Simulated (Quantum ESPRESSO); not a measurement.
**ScF3 under changes of volume**

One of the cells (16.150 Å³/atom); the others are scaled copies at fixed shape and fractional positions:

```
Sc F
1.0
     4.01245    0.00000    0.00000
     0.00000    4.01245    0.00000
     0.00000    0.00000    4.01245
Sc F
1 3
Direct
  0.00000 0.00000 0.00000
  0.00000 0.00000 0.50000
  0.00000 0.50000 0.00000
  0.50000 0.00000 0.00000
```

```yaml
Program: Quantum ESPRESSO 7.5
Functional: r2SCAN
Potentials_or_basis: SG15 PBE 1.2
Cutoff: 1197 eV
Density_cutoff: 4789 eV
k_mesh: 5 × 5 × 5
Occupations: fermi-dirac, width 0.05 eV
Spin: no spin polarisation
```

| volume (Å³/atom) | energy over the lowest point (meV/atom) | pressure (GPa) | gap on the mesh (eV) |
| --- | --- | --- | --- |
| 15.181 | 29.59 | 8.6 | 7.70 |
| 15.504 | 14.91 | 5.9 | 7.58 |
| 15.827 | 5.42 | 3.5 | 7.47 |
| 16.150 | ? | ? | ? |
| 16.473 | 0.00 | -0.7 | 7.24 |
| 16.796 | 3.17 | -2.5 | 7.13 |
| 17.119 | 9.74 | -4.1 | 7.02 |

Q: What does the run at 16.150 Å³/atom give?

A: Energy over the lowest point 0.61 meV/atom; pressure 1.3 GPa; gap on the mesh 7.35 eV.

Worked out: A Birch-Murnaghan fit of order 3 (a polynomial in V^(-2/3)) to the other rows has its minimum at 16.36 Å³/atom with B0 = V·E''(V) = 98 GPa and B' = 4.4. It gives 0.61 meV/atom at 16.150 Å³/atom, against the run's 0.61, and -dE/dV = 1.3 GPa, against 1.3. A straight line through the other rows of the gap, of slope -5.65 eV per unit of ln V, gives 7.35 eV, against the run's 7.35.

Energies are extrapolated to zero smearing.

Caveats: the potentials were made for another functional, which shifts forces and pressure; an odd mesh through Γ misses points on the zone boundary, where band edges often lie.

Cost: 7 timed runs behind this (r2SCAN single point; inputs of 4 atoms) took 98 s to 2.2 min of wall time each (median 1.8 min), on 2 MPI ranks of Intel Xeon 6975P-C (Granite Rapids). Launch command: `OMP_NUM_THREADS=1 mpirun -n 2 pw.x -nk 2 -in pw.in > pw.out`. The hosts were shared, so the times are rough.
